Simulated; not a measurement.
# Ti2O (P-3m1): further runs

One crystal, Ti2O, is run at these levels: PBEsol; tasks: density of states, phonons, elastic constants.

All numbers are computed with an electronic-structure code; they aren't measurements. Logs are shortened: lines on timing, memory, paths and dates and some standing lists are left out, and cuts for length are marked.

## 1. The crystal as given

Symmetry: P-3m1, No. 164, trigonal system. Conventional cell: a = 2.919 Å, b = 2.919 Å, c = 4.713 Å, α = 90.00°, β = 90.00°, γ = 120.00°. Around Ti (site symmetry 3m) lie 3 O at 2.14 Å. O (site symmetry -3m) is surrounded by 6 Ti at 2.14 Å.

## 2. Density of states, PBEsol

The input, input.yaml:

```yaml
crystal:
  lattice:
    - [2.9194, 0.0, 0.0]
    - [-1.4597, 2.5282745638, 0.0]
    - [0.0, 0.0, 4.713]
  atoms:
    - { symbol: Ti, position: [0.3333333333, 0.6666666667, 0.72126] }
    - { symbol: Ti, position: [0.6666666667, 0.3333333333, 0.27874] }
    - { symbol: O, position: [0.0, 0.0, 0.0] }
kpoints:
  mp_grid: { grid: [10, 10, 6] }
scf:
  occupations: { method: fermi_dirac, width: 0.05 }
hamiltonian:
  xc: pbesol
  pseudopotentials: { kind: all_electron, datasets: crystal }
output:
  forces: true
  stress: true
  eigenvalues: true
  dos: { projected: false, de: 0.1, e_range: [-20, 8] }
  elf: true
  volumetric_format: npy
```

Potentials or basis: all-electron PAW datasets made for the crystal.

On the command line:

```sh
> dft run input.yaml --threads 2 --pin off --max-ram 8192MiB --backend cpu --events-out ev --progress --plain --runs-dir out
```

What it wrote:

```text
Warning: RAYON_NUM_THREADS=2 ignored (pool sized by the plan → 2); use --threads N
hamiltonian.pseudopotentials.datasets: crystal makes datasets for this crystal and solves the spheres of its atoms anew in each pass: cutoff 380.0 eV, the density's 1520.0 eV; for an error of 0.50 meV an atom under PBE, 1.5 meV for the cell; an energy difference from a run of another recipe may be off by several times the error for the cell, under r2SCAN by more, where some 0.1 meV an atom stays at smaller errors; O in spheres of 0.995 Å, 6 of its electrons in bands; Ti in spheres of 1.138 Å, 12 of its electrons in bands
band count auto-derived: 25 (N_el = 30.0; filled up to band 15; 19 by the electrons, moments and atoms)
Engine: dft, aarch64-unknown-linux-gnu
Pseudopotentials: kind: all_electron
Pseudopotential: Ti, paw, valence charge 12, recommended cutoff 380 eV (normal), crystal/all_electron/pbesol/scalar/gaussian/Ti, Koelling and Harmon's equation, gaussian nucleus
Pseudopotential: O, paw, valence charge 6, recommended cutoff 380 eV (normal), crystal/all_electron/pbesol/scalar/gaussian/O, Koelling and Harmon's equation, gaussian nucleus
Functional definition: PBEsol
  exchange = pbesol_x
  correlation = pbesol_c
Crystal: 3 atoms, lattice volume = 34.787 Å³
Basis set: ecut = 380 eV, 579 PW (Γ), exchange–correlation on 40×40×60 points (8 copies of the dense FFT grid, shifted against one another)
Bands: 25, of which v1, the nominal top of the filled ones, is band 15 counted from 1 (14 counted from 0)
Symmetry: 12 space group operations
Space group: P-3m1 (ITA 164), of the structure as read, at distance tolerance 3.3e-5 Å
k-points: 72 of 600
Non-local potential: Ti, projectors of the file, l = 0: 2, l = 1: 2, l = 2: 2
Non-local potential: O, projectors of the file, l = 0: 1, l = 1: 2
PAW form: soft (Blöchl's): semilocal exchange-correlation on the pseudo side does not see the compensation charge
PAW one-centre angular grid: Ti, 590 points (default); XC on its mesh's 1889 points in the sphere
PAW one-centre angular grid: O, 110 points (default); XC on its mesh's 1943 points in the sphere
Initial density: superposition of atomic densities (neutral atoms: chi_scale 0, normalization atom)
Initial wavefunctions: pseudopotential atomic-orbital guess
Functional: x = pbesol(κ = 0.804, μ = 0.12345679012345678), c = pbesol(β = 0.046)
iter 1 solved again at ethr=1.74e-2 eV; its pass at ethr=1.00e-1 eV (dr2=5.22e0 eV) is discarded
SCF iter   1: F=—  HF=-48461.386951 eV  |F-HF|=—  |Δ(HF+E_count)|=         —  Δρ=1.21e-1  dr2=5.25e0  ethr=1.74e-2  ⟨swp⟩=2.0  Hψ=9089  notcnv=0
preconditioner: auto → none  [metal: Δε(μ)=0.076 eV  Ē_g=11.446 eV  σ=0.050 eV  W_gap=0.33  n_scr=8 (ndim 8)  ℏωp=23.6 eV  f_vac=0.000  D(μ)=0.57/eV (n_scr^D=2)  sad-step TF]
SCF iter   2: F=—  HF=-48460.263325 eV  |F-HF|=—  |Δ(HF+E_count)|=    1.12e0  Δρ=4.07e-2  dr2=8.60e-1  ethr=1.74e-2  ⟨swp⟩=2.8  Hψ=3787  notcnv=0
SCF iter   3: F=—  HF=-48460.137671 eV  |F-HF|=—  |Δ(HF+E_count)|=   1.26e-1  Δρ=3.17e-2  dr2=5.25e-1  ethr=2.87e-3  ⟨swp⟩=3.8  Hψ=4687  notcnv=0  defer=9
iter 4 solved again at ethr=1.31e-4 eV; its pass at ethr=1.75e-3 eV (dr2=3.92e-2 eV) is discarded
SCF iter   4: F=—  HF=-48460.028185 eV  |F-HF|=—  |Δ(HF+E_count)|=   1.09e-1  Δρ=1.31e-2  dr2=3.98e-2  ethr=1.31e-4  ⟨swp⟩=2.0  Hψ=8331  notcnv=0  defer=3
SCF iter   5: F=—  HF=-48460.030925 eV  |F-HF|=—  |Δ(HF+E_count)|=   2.74e-3  Δρ=3.25e-3  dr2=1.67e-3  ethr=1.31e-4  ⟨swp⟩=2.8  Hψ=3668  notcnv=0  defer=3
SCF iter   6: F=—  HF=-48460.033032 eV  |F-HF|=—  |Δ(HF+E_count)|=   2.11e-3  Δρ=9.08e-4  dr2=2.20e-4  ethr=5.57e-6  ⟨swp⟩=3.0  Hψ=3387  notcnv=0
SCF iter   7: F=—  HF=-48460.032989 eV  |F-HF|=—  |Δ(HF+E_count)|=   4.27e-5  Δρ=1.72e-4  dr2=1.01e-5  ethr=7.35e-7  ⟨swp⟩=3.0  Hψ=4142  notcnv=0
SCF iter   8: F=—  HF=-48460.032983 eV  |F-HF|=—  |Δ(HF+E_count)|=   6.00e-6  Δρ=4.81e-5  dr2=5.31e-7  ethr=3.36e-8  ⟨swp⟩=3.0  Hψ=3139  notcnv=0
SCF iter   9: F=-48460.032984 eV  HF=-48460.032984 eV  |F-HF|=3.65e-9  |Δ(HF+E_count)|=   3.14e-8  Δρ=8.07e-6  dr2=9.01e-9  ethr=1.77e-9  ⟨swp⟩=3.0  Hψ=3362  notcnv=0
SCF 1 converged in 9 iterations: F = -48460.032983 eV  dr2 = 9.01e-9
  Residual-converged pass: ⟨swp⟩=3.9  Hψ=4080  notcnv=0  max |occ|·‖R‖ = 6.4e-6 eV (tolerance 6.5e-6 eV)  dr2=8.60e-9  dr2_onsite=7.12e-9  max |Δocc| = 9.1e-10
SCF converged after 9 iterations
Free energy (F): -48460.032983 eV
Harris-Foulkes:  -48460.032983 eV  (|F-HF|=3.65e-9)
Internal energy: -48460.025803 eV  (E = F + TS)
E sigma→0 (E₀):  -48460.029393 eV
Entropy (-TS):   -0.007180 eV (-2.393 meV/atom)
Past the cutoff: the bands carry plane waves up to 1.75 times it, of which those up to 1.5 times it add -0.000194 eV an atom, each by itself; the spheres take 0.000125 eV an atom off the energy for waves past 1.75 times it
By the cutoff:   a pressure is off by up to 0.006 GPa (1.2 times the spheres' own share and the shells' term, over an atom's volume, and 0.004 GPa: a bound that held against runs at twice the plane waves)
Past the cutoffs: a stress includes 0.0020 GPa for waves and charges beyond them, in addition to the slope of what the spheres take
In the spheres:  the bands' charges fall short by 7.1e-7 e at most (sound up to 1e-3)
Fermi energy:    16.401062 eV
--- Per-component energies (eV) ---
  E_band       = -224.103069
  E_kinetic    = 591.014395
  E_local      = -1491.049927  (includes V_loc(G=0)·N_el)
  E_nonlocal   = 35.405089
  E_hartree    = 731.037355
  E_xc         = -227.182569
  E_vxc        = -296.985810  (∫ρ·V_xc dr)
  E_paw        = -48844.925754  (= ΣΔE_a)
  E_vpaw       = -4118.592780  (= ΣTr[D̂ρ^β])
  E_ewald      = -2848.355238
  E_smearing   = -0.007180  (= −TS)
  E_closure    = 3594.030846  (closes the sum)
  Σ components = -48460.032983   (vs F -48460.032983, Δ=0.00e0)
  The terms above E_closure are by the made datasets' own strengths, without shells solved beside the bands.
--- Forces (eV/Å), atoms counted from 1 ---
  atom   1  Ti     0.00000000    -0.00000000     1.33059185
  atom   2  Ti    -0.00000000     0.00000000    -1.33059185
  atom   3  O     -0.00000000     0.00000000     0.00000000
  max |Σ_I F_I| component: 1.85e-17 eV/Å
--- Stress (GPa, compression-positive) ---
        2.796239       0.000000      -0.000000
       -0.000000       2.796239       0.000000
       -0.000000       0.000000       7.720576
  P = ⅓ Tr σ = 4.4377 GPa (44.377 kbar)
--- Band table (eV; the first three rows and the last of 72) ---
  k-point 0: bands = ["-40.4650", "-40.2790", "-17.3209", "-16.5292", "-16.5292", "-16.4135", "-16.4014", "-16.4014", "-4.5627", "8.7825", "10.6544", "10.6544", "12.7010", "15.9979", "16.7796", "16.8663", "16.8663", "17.3635", "17.3635", "17.7790", "17.7790", "20.6132"]
  k-point 1: bands = ["-40.4578", "-40.2865", "-17.2687", "-16.5259", "-16.5259", "-16.4729", "-16.4047", "-16.4047", "-4.5428", "8.6465", "10.6298", "10.6298", "13.0267", "15.6965", "16.8194", "16.8194", "17.1213", "17.3685", "17.3685", "18.0724", "18.0724", "20.3477"]
  k-point 2: bands = ["-40.4410", "-40.3039", "-17.1303", "-16.6258", "-16.5187", "-16.5187", "-16.4119", "-16.4119", "-4.5030", "8.4076", "10.5823", "10.5823", "13.7785", "15.2381", "16.6039", "16.6039", "17.6071", "17.8812", "17.8812", "18.4373", "18.4373", "19.6620"]
  k-point 71: bands = ["-40.2853", "-40.2703", "-17.0683", "-17.0681", "-16.9130", "-16.8008", "-16.5202", "-16.4994", "-3.9980", "8.6580", "9.0790", "9.5378", "14.7810", "15.5454", "15.5530", "17.6269", "17.7275", "18.2818", "19.2214", "19.3118", "19.8004", "19.8932"]
```

It took 7.4 s on 2 threads of Arm Neoverse V1, shared host; peak memory 0.54 GiB.

What came out:

```
Free energy            : -48460.0330 eV
Pressure               : 4.4 GPa
Largest force          : 1.331 eV/Å
Band gap on the k mesh : none (metal or under the smearing width)
```

Forces in eV/Å, atoms in the order of the input:
```
Ti   0.000  0.000  1.331
Ti   0.000  0.000 -1.331
O    0.000  0.000  0.000
```

Stress tensor (GPa, compression positive):
```
2.80 0.00 0.00
0.00 2.80 0.00
0.00 0.00 7.72
```

Levels at points of the mesh, in eV from the Fermi level:
| k point | band 12 | band 13 | band 14 | band 15 | band 16 | band 17 | band 18 | band 19 |
| --- | --- | --- | --- | --- | --- | --- | --- | --- |
| (0.00, 0.00, 0.00) | -5.75 | -3.70 | -0.40 | 0.38 | 0.47 | 0.47 | 0.96 | 0.96 |
| (0.00, 0.00, -0.50) | -5.84 | -2.01 | -1.57 | 0.11 | 0.11 | 1.45 | 2.01 | 2.01 |
| (0.00, -0.50, 0.00) | -6.28 | -2.84 | -1.37 | -0.44 | 1.27 | 1.71 | 3.01 | 3.10 |
| (0.00, -0.50, -0.50) | -6.18 | -1.61 | -1.40 | -0.61 | -0.41 | 0.83 | 2.99 | 3.12 |

States per cell in windows of 1 eV (zero at the Fermi level; states under -8 eV left out):
```
from (eV)  total
     -8.0   2.13
     -7.0   3.10
     -6.0   0.46
     -5.0   0.00
     -4.0   0.04
     -3.0   1.21
     -2.0   2.68
     -1.0   1.96
      0.0   1.68
      1.0   4.12
      2.0   4.08
      3.0   4.05
      4.0   1.29
      5.0   0.71
      6.0   0.65
      7.0   0.83
```

Caveat: the program warned that the printed levels may be off, so bands, gaps and densities of states are rough; semilocal functionals often make such compounds metallic where correlation or magnetic order opens a gap, which also shifts bond lengths; forces of over 1 eV/Å show positions far from the minimum, so gaps and moduli don't describe the material at rest.

## 3. Phonons, PBEsol

Edit input.yaml of step 2 so:

```diff
@@ -15,9 +15,6 @@
   xc: pbesol
-  pseudopotentials: { kind: all_electron, datasets: crystal }
-output:
-  forces: true
-  stress: true
-  eigenvalues: true
-  dos: { projected: false, de: 0.1, e_range: [-20, 8] }
-  elf: true
-  volumetric_format: npy
+  pseudopotentials: { kind: all_electron, lapw: { basis_error: 0.002 } }
+output: {}
+phonons:
+  method: fd
+  supercell: [1, 1, 1]
```

Potentials or basis: all-electron LAPW, scalar-relativistic.

On the command line:

```sh
> dft run input.yaml --threads 2 --pin off --max-ram 8192MiB --backend cpu --events-out ev --progress --plain --runs-dir out
```

What it wrote:

```text
Warning: RAYON_NUM_THREADS=2 ignored (pool sized by the plan → 2); use --threads N
LAPW: plane waves up to 9.415 Å⁻¹, error target 2.0e-3 eV per atom; small_component_spin mean_spin; O in spheres of 0.957 Å, 8 of its electrons in bands, Dirac shells []; Ti in spheres of 1.116 Å, 18 of its electrons in bands, Dirac shells [] (how accurate: hamiltonian.pseudopotentials.lapw.basis_error, Limitations)
Engine: dft, aarch64-unknown-linux-gnu
Pseudopotentials: kind: all_electron
Pseudopotential: Ti, LAPW, valence charge 18, lapw/all_electron/scalar/gaussian/Ti, Koelling and Harmon's equation, gaussian nucleus
Pseudopotential: O, LAPW, valence charge 8, lapw/all_electron/scalar/gaussian/O, Koelling and Harmon's equation, gaussian nucleus
Functional definition: PBEsol
  exchange = pbesol_x
[... 96 lines left out ...]
  k-point 2: bands = ["-490.1347", "-421.6917", "-421.6917", "-421.6800", "-421.6800", "-421.6800", "-421.6800", "-40.4411", "-40.3040", "-17.1304", "-16.6259", "-16.5188", "-16.5188", "-16.4119", "-16.4119", "-4.5031", "8.4076", "10.5822", "10.5822", "13.7785", "15.2381", "16.6041", "16.6041", "17.6072", "17.8814", "17.8814", "18.4374"]
  k-point 71: bands = ["-490.1347", "-421.6917", "-421.6917", "-421.6800", "-421.6800", "-421.6800", "-421.6800", "-40.2854", "-40.2704", "-17.0684", "-17.0682", "-16.9131", "-16.8009", "-16.5202", "-16.4995", "-3.9982", "8.6580", "9.0790", "9.5378", "14.7811", "15.5456", "15.5531", "17.6270", "17.7276", "18.2819", "19.2215", "19.3119"]
--- Phonons: 3 displaced members + reference (amplitude 0.01 Å, Σ member SCF iterations 26) ---
  symmetry images taken by strict's conditions (phonons.symmetry_images: auto; settled by no image being taken that strict refuses)
  ASR residual: 9.242e-4 → 0.000e0 eV/Å²; symmetrization residual: 8.324e-4 eV/Å²
  largest component of a force at the reference: 1.3e0 eV/Å
  ASR residual per site (eV/Å²): 9.24e-4 9.24e-4 5.76e-4
  Γ frequencies (cm⁻¹): 0.00 0.00 0.00 171.02 171.02 354.71 396.81 396.81 502.62
  density of states and harmonic sums: on the 24×24×13 q-mesh, interpolated from the force constants of a 1×1×1 supercell (no non-analytic term)
  largest difference from the sums on the solved wave vectors: F 4.33e-1 eV, S 6.91e-4 and C_V 2.58e-4 eV/K
  zero-point energy: 0.145487 eV/cell   skipped modes (ω ≤ 0): 3   left out of the sums: 4.45e-5 of the cell's modes: C_V's classical limit lies that fraction below 3 k_B per atom; for a crystal, a wire or a layer, F and S can be off by more, and a phonons.interpolated_qmesh denser along its periods is the remedy for the sampling
```

phdos.tsv:

```text
# omega_inv_cm	omega_thz	g_bin_mean(omega)[modes/inv_cm]
# format = dft-phdos/2
# interpolated_qmesh = 24 24 13
# force_constants_supercell = 1 1 1
# lo_to_splitting: not included (the non-analytic LO-TO correction is not applied to the interpolated dynamical matrix; polar crystals: no LO-TO splitting at GAMMA, and LO and other optical branches, acoustic branches and sound speeds, and with them the density of states and the thermodynamics, can be off between the wave vectors that the force constants were sampled on, most near GAMMA; a larger extent of the force constants narrows that region and is not shown to mend the acoustic slopes)
# g_bin_mean(omega): the modes in a bin one row spacing wide, centred on omega, divided by that spacing. A flat band (one whose frequency is the same at every q-point) is counted whole in the row whose bin holds it (on the edge of two bins, in the lower row). The modes of the run's own cell are the sum of g_bin_mean times the row spacing in inv_cm (a plain sum, not the trapezoid rule); for a one-atom cell on a GAMMA-only q-mesh every row is zero, so that sum is 0, not 3
0.000000	0.000000	2.154317e-8
1.039864	0.031174	5.601225e-7
2.079729	0.062349	2.111231e-6
3.119593	0.093523	4.696412e-6
4.159458	0.124697	8.315665e-6
5.199322	0.155872	1.296899e-5
[... 493 lines left out ...]
518.892371	15.556002	1.529420e-3
519.932235	15.587176	2.885139e-4
```

It took 2.5 min on 2 threads of Arm Neoverse V1, shared host; peak memory 0.64 GiB.

Results:

```yaml
Free_energy: -48460.0316 eV
Largest_force: 1.331 eV/Å
Band_gap_on_the_k_mesh: none (metal or under the smearing width)
Highest_phonon_frequency_at_Γ: 503 cm⁻¹
```

Forces on the atoms (eV/Å):
```
Ti   0.000  0.000  1.331
Ti   0.000  0.000 -1.331
O    0.000  0.000  0.000
```

Phonon frequencies in cm⁻¹ (negative: imaginary):
```tsv
q point	frequencies
(0.000, 0.000, 0.000)	0 0 0 171 171 355 397 397 503
```

Caveat: a metal's response needs a denser mesh; semilocal functionals often make such compounds metallic where correlation or magnetic order opens a gap, which also shifts bond lengths; forces of over 1 eV/Å show positions far from the minimum, so gaps and moduli don't describe the material at rest.

## 4. Elastic constants, PBEsol

Edit input.yaml of step 3 so:

```diff
@@ -10,3 +10,3 @@
 kpoints:
-  mp_grid: { grid: [10, 10, 6] }
+  mp_grid: { grid: [8, 8, 4] }
 scf:
@@ -16,5 +16,7 @@
   pseudopotentials: { kind: all_electron, lapw: { basis_error: 0.002 } }
-output: {}
-phonons:
-  method: fd
-  supercell: [1, 1, 1]
+output:
+  forces: true
+  stress: true
+elastic:
+  mode: relaxed_ion
+  stencil: two_point
```

On the command line:

```sh
> dft run input.yaml --threads 2 --pin off --max-ram 8192MiB --backend cpu --events-out ev --progress --plain --runs-dir out
```

Run time: 4.3 min. Hardware: 2 threads of Arm Neoverse V1, shared host; peak memory 0.49 GiB.

Results (log left out):

```yaml
Free_energy: -48460.1167 eV
Pressure: 5.2 GPa
Band_gap_on_the_k_mesh: none (metal or under the smearing width)
Voigt_bulk_modulus: 220 GPa
```

Stress tensor (GPa, compression positive):
```
6.10 0.00 0.00
0.00 6.10 0.00
0.00 0.00 3.52
```

Levels at points of the mesh, in eV from the Fermi level:
```
             k point  band 20  band 21  band 22  band 23  band 24  band 25
  (0.00, 0.00, 0.00)    -3.67    -0.07     0.14     0.57     0.57     1.11
 (0.00, 0.00, -0.50)    -1.77    -1.70     0.09     0.09     1.29     2.06
 (0.00, -0.50, 0.00)    -2.80    -1.32    -0.48     1.26     1.86     2.99
(0.00, -0.50, -0.50)    -1.75    -1.27    -0.60    -0.25     1.10     2.82
```

Elastic tensor in Voigt notation (GPa, in the Cartesian axes of the cell as first typed):
```
395 114 143  54   0   0
114 395 143 -54   0   0
140 140 399   0   0   0
 54 -54   0 118   0   0
  0   0   0   0 118  54
  0   0   0   0  54 140
```

Caveat: the k mesh is thin for a metal, which can move the energy by tens of meV per atom; a metal's response needs a denser mesh; the cell is more than 3 GPa from zero pressure, which shifts response properties; elastic constants of metals need much finer meshes, so these are rough; semilocal functionals often make such compounds metallic where correlation or magnetic order opens a gap, which also shifts bond lengths.

## 5. Summary

| task | potentials or basis | k mesh | cutoff (eV) | basis error allowed | gap on the mesh (eV) | pressure (GPa) | largest force (eV/Å) |
| --- | --- | --- | --- | --- | --- | --- | --- |
| density of states | all-electron PAW datasets made for the crystal | 10 × 10 × 6 | 380 | - | none | 4.4 | 1.33 |
| phonons | all-electron LAPW, scalar-relativistic | 10 × 10 × 6 | 338 | 0.002 eV/atom | none | - | 1.33 |
| elastic constants | all-electron LAPW, scalar-relativistic | 8 × 8 × 4 | 338 | 0.002 eV/atom | none | 5.2 | - |

Alike in all rows: level PBEsol; no spin polarisation; cell as given; smearing fermi-dirac 0.05 eV.

Caveats: semilocal functionals often make such compounds metallic where correlation or magnetic order opens a gap, which also shifts bond lengths; forces of over 1 eV/Å show positions far from the minimum, so gaps and moduli don't describe the material at rest (some runs); a metal's response needs a denser mesh (some runs); the program warned that the printed levels may be off, so bands, gaps and densities of states are rough (some runs); the k mesh is thin for a metal, which can move the energy by tens of meV per atom (some runs); the cell is more than 3 GPa from zero pressure, which shifts response properties (some runs); elastic constants of metals need much finer meshes, so these are rough (some runs).

Compare energies only between runs with the same functional and basis.
